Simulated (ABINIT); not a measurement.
# WN2 (R-3m) in ABINIT: single point with PBEsol

Aim: the single point of WN2 with PBEsol.

Everything below comes from runs of ABINIT 10.8.3 (patched build). Logs are shortened: lines on timing, memory, paths and dates and some standing lists are left out, and cuts for length are marked. The log counts tension as positive stress, the text compression.

## (1) The crystal as given

The structure is trigonal, space group R-3m (No. 166). The conventional cell has a = 2.890 Å, b = 2.890 Å, c = 16.400 Å, α = 90.00°, β = 90.00°, γ = 120.00°. W (site symmetry -3m) is surrounded by 6 W at 2.89 Å and 8 N at 2.90 to 3.06 Å. Around N (site symmetry 3m) lie 3 N at 1.70 Å.

## (2) Single point, PBEsol

The input, run.abi:

```
pp_dirpath "./"
pseudos "W.upf, N.upf"

acell 3*1.0
rprim
     2.7306542501     1.5765439664    10.3305028147
    -2.7306542501     1.5765439664    10.3305028147
     0.0000000000    -3.1530879328    10.3305028147
ntypat 2
znucl 74 7
natom 3
typat 1 2 2
xcart
     0.0000000000     0.0000000000     0.0000000000
     0.0000000000     0.0000000000    25.5060114495
     0.0000000000     0.0000000000     5.4854969946

ecut 979.609905 eV

kptopt 1
ngkpt 8 8 8
nshiftk 1
shiftk 0.0 0.0 0.0

ixc -116133

nband 16
occopt 3
tsmear 0.05 eV

nstep 100
tolvrs 1.0e-10

iomode 3
prtwf 0
prtden 0
prteig 0
prtebands 0
enunit 1
```

Potentials or basis: PseudoDojo NC SR PBEsol v0.4.1 standard.

Started as:

```bash
> abinit run.abi > log 2>&1
```

run.abo:

```text
.Version 10.8.3 of ABINIT
 Symmetries : space group R-3 m (#166); Bravais hR (rhombohedral)
================================================================================
 Values of the parameters that define the memory need of the present run
     intxc =       0    ionmov =       0      iscf =       7    lmnmax =       8
     lnmax =       8     mgfft =      60  mpssoang =       4    mqgrid =    3001
     natom =       3  nloc_mem =       1    nspden =       1   nspinor =       1
    nsppol =       1      nsym =      12    n1xccc =    2501    ntypat =       2
    occopt =       3   xclevel =       2
       mpw =        2773          nfft =      216000          nkpt =          65
================================================================================
================================================================================

--------------------------------------------------------------------------------
------------- Echo of variables that govern the present computation ------------
--------------------------------------------------------------------------------
 -outvars: echo values of preprocessed input variables --------
            acell      1.0000000000E+00  1.0000000000E+00  1.0000000000E+00 Bohr
              amu      1.83850000E+02  1.40067400E+01
             ecut      3.60000000E+01 Hartree
           enunit           1
                       outvar_i_n : Printing only first  50 k-points.
              ixc     -116133
                       outvar_i_n : Printing only first  50 k-points.
         kptrlatt        8    0    0      0    8    0      0    0    8
          kptrlen      4.36904680E+01
            natom           3
            nband          16
            ngfft          60      60      60
             nkpt          65
            nstep         100
             nsym          12
           ntypat           2
                       prtocc : prtvol=0, do not print more k-points.
           occopt           3
           prtden           0
        prtebands           0
           prteig           0
            prtwf           0
            rprim      2.7306542501E+00  1.5765439664E+00  1.0330502815E+01
                      -2.7306542501E+00  1.5765439664E+00  1.0330502815E+01
                       0.0000000000E+00 -3.1530879328E+00  1.0330502815E+01
          spgroup         166
           tolvrs      1.00000000E-10
           tsmear      1.83746611E-03 Hartree
            typat      1  2  2
                       outvars : Printing only first  50 k-points.
           xangst      0.0000000000E+00  0.0000000000E+00  0.0000000000E+00
                       6.1070293332E-17  3.2316746777E-17  1.3497199991E+01
                       2.7727984437E-18  2.2988592917E-17  2.9027999980E+00
            xcart      0.0000000000E+00  0.0000000000E+00  0.0000000000E+00
                       1.1540612883E-16  6.1069800688E-17  2.5506011450E+01
                       5.2398296609E-18  4.3442144632E-17  5.4854969946E+00
             xred      0.0000000000E+00  0.0000000000E+00  0.0000000000E+00
                       8.2300000000E-01  8.2300000000E-01  8.2300000000E-01
                       1.7700000000E-01  1.7700000000E-01  1.7700000000E-01
            znucl       74.00000    7.00000

================================================================================

 chkinp: Checking input parameters for consistency.

================================================================================
== DATASET  1 ==================================================================

--- !DatasetInfo
iteration_state: {dtset: 1, }
dimensions: {natom: 3, nkpt: 65, mband: 16, nsppol: 1, nspinor: 1, nspden: 1, mpw: 2773, }
cutoff_energies: {ecut:  36.0, pawecutdg:  -1.0, }
electrons: {nelect:   2.40000000E+01, charge:   0.00000000E+00, occopt:   3.00000000E+00, tsmear:   1.83746611E-03, }
meta: {optdriver: 0, ionmov: 0, optcell: 0, iscf: 7, paral_kgb: 0, }
...

 Real(R)+Recip(G) space primitive vectors, cartesian coordinates (Bohr,Bohr^-1):
 R(1)=  2.7306543  1.5765440 10.3305028  G(1)=  0.1831063  0.1057165  0.0322669
 R(2)= -2.7306543  1.5765440 10.3305028  G(2)= -0.1831063  0.1057165  0.0322669
 R(3)=  0.0000000 -3.1530879 10.3305028  G(3)=  0.0000000 -0.2114329  0.0322669
 Unit cell volume ucvol=  2.6683667E+02 bohr^3
 Angles (23,13,12)=  2.92883429E+01  2.92883429E+01  2.92883429E+01 degrees

 getcut: wavevector=  0.0000  0.0000  0.0000  ngfft=  60  60  60
         ecut(hartree)=     36.000   => boxcut(ratio)=   2.05688

--- Pseudopotential description ------------------------------------------------
- pspini: atom type   1  psp file is ./W.upf
12 -116133 3 -1 1396                          pspcod,pspxc,lmax,lloc,mmax
     nproj     2     2     2     2

- pspini: atom type   2  psp file is ./N.upf
12 -116133 1 -1 1058                          pspcod,pspxc,lmax,lloc,mmax
     nproj     2     2     0     0

   5.29052155E+02                                ecore*ucvol(ha*bohr**3)
--------------------------------------------------------------------------------

================================================================================

--- !BeginCycle
iteration_state: {dtset: 1, }
solver: {iscf: 7, nstep: 100, nline: 4, wfoptalg: 0, }
tolerances: {tolvrs: 1.00E-10, }
...

     iter   Etot(hartree)      deltaE(h)  residm     vres2
 ETOT  1  -96.129452173752    -9.613E+01 2.837E-01 2.496E+02
 ETOT  2  -96.091479019513     3.797E-02 5.299E-02 5.088E+03
 ETOT  3  -96.190502859689    -9.902E-02 1.380E-02 4.530E+02
 ETOT  4  -96.199248750092    -8.746E-03 1.097E-02 3.383E+00
 ETOT  5  -96.199276807150    -2.806E-05 5.994E-03 2.347E+00
 ETOT  6  -96.199325205602    -4.840E-05 2.419E-03 1.512E-02
 ETOT  7  -96.199325553303    -3.477E-07 4.349E-03 2.851E-03
 ETOT  8  -96.199325613953    -6.065E-08 1.559E-03 7.292E-06
 ETOT  9  -96.199325615178    -1.225E-09 2.291E-03 3.132E-07
 ETOT 10  -96.199325615340    -1.617E-10 6.554E-04 2.798E-07
 ETOT 11  -96.199325615374    -3.358E-11 8.943E-04 2.112E-09
 ETOT 12  -96.199325615374    -4.263E-14 3.221E-04 1.244E-09
 ETOT 13  -96.199325615380    -6.779E-12 3.129E-04 3.092E-12

 At SCF step   13       vres2   =  3.09E-12 < tolvrs=  1.00E-10 =>converged.

 Cartesian components of stress tensor (hartree/bohr^3)
  sigma(1 1)=  8.60177977E-04  sigma(3 2)=  0.00000000E+00
  sigma(2 2)=  8.60177976E-04  sigma(3 1)=  0.00000000E+00
  sigma(3 3)=  7.52655691E-04  sigma(2 1)=  0.00000000E+00

--- !ResultsGS
iteration_state: {dtset: 1, }
comment   : Summary of ground state results
lattice_vectors:
- [  2.7306543,   1.5765440,  10.3305028, ]
- [ -2.7306543,   1.5765440,  10.3305028, ]
- [  0.0000000,  -3.1530879,  10.3305028, ]
lattice_lengths: [  10.80098,   10.80098,   10.80098, ]
lattice_angles: [ 29.288,  29.288,  29.288, ] # degrees, (23, 13, 12)
lattice_volume:   2.6683667E+02
convergence: {deltae: -6.779E-12, res2:  3.092E-12, residm:  3.129E-04, diffor: null, }
etotal    :  -9.61993256E+01
entropy   :   0.00000000E+00
fermie    :   3.46479881E-01
cartesian_stress_tensor: # hartree/bohr^3
- [  8.60177977E-04,   0.00000000E+00,   0.00000000E+00, ]
- [  0.00000000E+00,   8.60177976E-04,   0.00000000E+00, ]
- [  0.00000000E+00,   0.00000000E+00,   7.52655691E-04, ]
pressure_GPa:  -2.4253E+01
xred      :
- [  0.0000E+00,   0.0000E+00,   0.0000E+00,  W]
- [  8.2300E-01,   8.2300E-01,   8.2300E-01,  N]
- [  1.7700E-01,   1.7700E-01,   1.7700E-01,  N]
cartesian_forces: # hartree/bohr
- [ -0.00000000E+00,  -0.00000000E+00,  -0.00000000E+00, ]
- [ -1.54212139E-18,  -1.79172772E-18,  -5.72994827E-03, ]
- [  1.54212139E-18,   1.79172772E-18,   5.72994827E-03, ]
force_length_stats: {min:   0.00000000E+00, max:   5.72994827E-03, mean:   3.81996551E-03, }
...

 Integrated electronic density in atomic spheres:
 ------------------------------------------------
 Atom  Sphere_radius  Integrated_density
    1        2.00000         10.06216112
    2        2.00000          4.81637059
    3        2.00000          4.81637059
================================================================================

 ----iterations are completed or convergence reached----

 Mean square residual over all n,k,spin=   12.564E-07; max=  31.291E-05
 reduced coordinates (array xred) for    3 atoms
       0.000000000000      0.000000000000      0.000000000000
       0.823000000000      0.823000000000      0.823000000000
       0.177000000000      0.177000000000      0.177000000000
 rms dE/dt=  4.8331E-02; max dE/dt=  5.9193E-02; dE/dt below (all hartree)
    1       0.000000000000      0.000000000000      0.000000000000
    2       0.059193246745      0.059193246745      0.059193246745
    3      -0.059193246745     -0.059193246745     -0.059193246745

 cartesian coordinates (angstrom) at end:
    1      0.00000000000000     0.00000000000000     0.00000000000000
    2      0.00000000000000     0.00000000000000    13.49719999094974
    3      0.00000000000000     0.00000000000000     2.90279999804992

 cartesian forces (hartree/bohr) at end:
    1     -0.00000000000000    -0.00000000000000    -0.00000000000000
    2     -0.00000000000000    -0.00000000000000    -0.00572994827134
    3      0.00000000000000     0.00000000000000     0.00572994827134
 frms,max,avg= 2.7011235E-03 5.7299483E-03   0.000E+00  0.000E+00  0.000E+00 h/b

 cartesian forces (eV/Angstrom) at end:
    1     -0.00000000000000    -0.00000000000000    -0.00000000000000
    2     -0.00000000000000    -0.00000000000000    -0.29464578684429
    3      0.00000000000000     0.00000000000000     0.29464578684429
 frms,max,avg= 1.3889736E-01 2.9464579E-01   0.000E+00  0.000E+00  0.000E+00 e/A
 length scales=  1.000000000000  1.000000000000  1.000000000000 bohr
              =  0.529177210544  0.529177210544  0.529177210544 angstroms
 Fermi (or HOMO) energy (eV) =   9.42820   Average Vxc (eV)= -11.94461
 Eigenvalues (   eV  ) for nkpt=  65  k points:
 kpt#   1, nband= 16, wtk=  0.00195, kpt=  0.0000  0.0000  0.0000 (reduced coord)
 -65.13580  -29.53677  -28.71106  -28.71106  -10.72883    1.30297    3.02139    4.17152
   4.17152    5.05288    8.36652    9.09812    9.09812   11.42150   11.70249   11.72724
 prteigrs : prtvol=0 or 1, do not print more k-points.

--- !EnergyTerms
iteration_state     : {dtset: 1, }
comment             : Components of total free energy in Hartree
kinetic             :  3.27088908264970E+01
hartree             :  1.47972996335076E+01
xc                  : -2.20229008373807E+01
Ewald energy        : -6.94372726505572E+01
psp_core            :  1.98268160051489E+00
local_psp           : -6.55737970177375E+01
non_local_psp       :  1.13465902495981E+01
internal            : -9.61985081955579E+01
'-kT*entropy'       : -8.17419822460287E-04
total_energy        : -9.61993256153804E+01
total_energy_eV     : -2.61771700592301E+03
band_energy         : -9.44719231726304E+00
...

 Cartesian components of stress tensor (hartree/bohr^3)
  sigma(1 1)=  8.60177977E-04  sigma(3 2)=  0.00000000E+00
  sigma(2 2)=  8.60177976E-04  sigma(3 1)=  0.00000000E+00
  sigma(3 3)=  7.52655691E-04  sigma(2 1)=  0.00000000E+00

-Cartesian components of stress tensor (GPa)         [Pressure= -2.4253E+01 GPa]
- sigma(1 1)=  2.53073098E+01  sigma(3 2)=  0.00000000E+00
- sigma(2 2)=  2.53073098E+01  sigma(3 1)=  0.00000000E+00
- sigma(3 3)=  2.21438949E+01  sigma(2 1)=  0.00000000E+00

== END DATASET(S) ==============================================================
================================================================================

 -outvars: echo values of variables after computation  --------
            acell      1.0000000000E+00  1.0000000000E+00  1.0000000000E+00 Bohr
           etotal     -9.6199325615E+01
            fcart     -0.0000000000E+00 -0.0000000000E+00 -0.0000000000E+00
                      -1.5421213920E-18 -1.7917277200E-18 -5.7299482713E-03
                       1.5421213920E-18  1.7917277200E-18  5.7299482713E-03
            rprim      2.7306542501E+00  1.5765439664E+00  1.0330502815E+01
                      -2.7306542501E+00  1.5765439664E+00  1.0330502815E+01
                       0.0000000000E+00 -3.1530879328E+00  1.0330502815E+01
           strten      8.6017797679E-04  8.6017797636E-04  7.5265569098E-04
                       0.0000000000E+00  0.0000000000E+00  0.0000000000E+00
           xangst      0.0000000000E+00  0.0000000000E+00  0.0000000000E+00
                       6.1070293332E-17  3.2316746777E-17  1.3497199991E+01
                       2.7727984437E-18  2.2988592917E-17  2.9027999980E+00
             xred      0.0000000000E+00  0.0000000000E+00  0.0000000000E+00
                       8.2300000000E-01  8.2300000000E-01  8.2300000000E-01
                       1.7700000000E-01  1.7700000000E-01  1.7700000000E-01
 Calculation completed.
```

Run time: 3.9 min. Hardware: 1 thread of Arm Neoverse V2, shared host; peak memory 0.16 GiB.

Results:

| Property | Result |
| --- | --- |
| Free energy | -2617.7170 eV |
| Pressure | -24.3 GPa |
| Largest force | 0.295 eV/Å |
| Band gap on the k mesh | none (metal or under the smearing width) |
| Valence electrons inside the program's atomic spheres | W 10.06; N 4.82 |

Forces on the atoms (eV/Å):
```
W    0.000  0.000  0.000
N    0.000  0.000 -0.295
N    0.000  0.000  0.295
```

Caveat: the cutoff is short for stress, so the pressure is rough; so large a pressure means that the cell lies far from this level's equilibrium, or that cutoff or potentials fall short. The run has no spin-orbit coupling, so splittings on W are missing.
